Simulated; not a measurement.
Runs of the program on Ac. The structure is cubic, space group Fm-3m (No. 225). The conventional cell has a = 5.311 Å, b = 5.311 Å, c = 5.311 Å, α = 90.00°, β = 90.00°, γ = 90.00°. Ac (site symmetry m-3m) has 12 Ac at 3.76 Å as nearest neighbours.

```csv
task,level,potentials or basis,spin,U,cell,k mesh,cutoff (eV),smearing,start of the occupations,double counting,hubbard projectors,optics k mesh,broadening,basis error allowed,gap on the mesh (eV),pressure (GPa)
atomic charges,revPBE+D3(BJ)+U,"all-electron LAPW, scalar-relativistic",off,Ac f U = 7 eV,volume scaled by 1.04,9 × 9 × 9,104,fermi-dirac 0.15 eV,auto,fll,ortho-atomic,-,-,0.002 eV/atom,none,(a)
elastic constants,RPBE+D3(BJ)+ATM+U,"all-electron LAPW, scalar-relativistic",off,Ac f U = 4 eV,as given,7 × 7 × 7,114,methfessel-paxton 0.15 eV,auto,fll,ortho-atomic,-,-,0.002 eV/atom,none,-75.8
single point,revPBE+D3(BJ),"all-electron LAPW, point nuclei","SOC, no magnetisation",-,volume scaled by 1.04,7 × 7 × 7,122,methfessel-paxton 0.05 eV,-,-,-,-,-,0.0005 eV/atom,none,-6.6
optical spectrum,r2SCAN+D3(BJ)+U,"all-electron LAPW, scalar-relativistic","collinear, random start",Ac f U = 6 eV,as given,9 × 9 × 9,125,methfessel-paxton 0.05 eV,hund_eg_first,fll,ortho-atomic,13 × 13 × 13,0.2 eV,0.0005 eV/atom,none,-
```

Problem. Fill in the values left out.

Solution. (a) -0.4.

Caveats: pairwise dispersion overbinds metals, which lowers pressure and volume; U is the effective U less J, on atomic orbitals that reach past the spheres (some runs); spin-orbit coupling is left out, which moves the levels of the heavy elements (some runs); the U is typed as a test and isn't derived for this compound (some runs); U without spin polarisation on a metal has little footing (some runs); a metal's response needs a denser mesh (some runs); the cell is more than 3 GPa from zero pressure, which shifts response properties (some runs).

A k mesh can miss the band edges, and rows without SOC leave out spin-orbit coupling on Ac.

A gap of «none» marks a metal or a gap under the smearing width.

Runs at the PBE level aren't shown here.

Time and hardware: 4 timed runs behind this took 1.9 to 97 s of wall time each, on 2 threads of Arm Neoverse N1 or Intel Xeon 6975P-C (Granite Rapids). Among them: revPBE+D3(BJ) single point with spin-orbit coupling, 21 s. Launch command: `dft run input.yaml --threads 2 --pin off --max-ram 5120MiB --backend cpu --events-out ev --progress --plain --runs-dir out`. The hosts were shared, and the program was a development build.
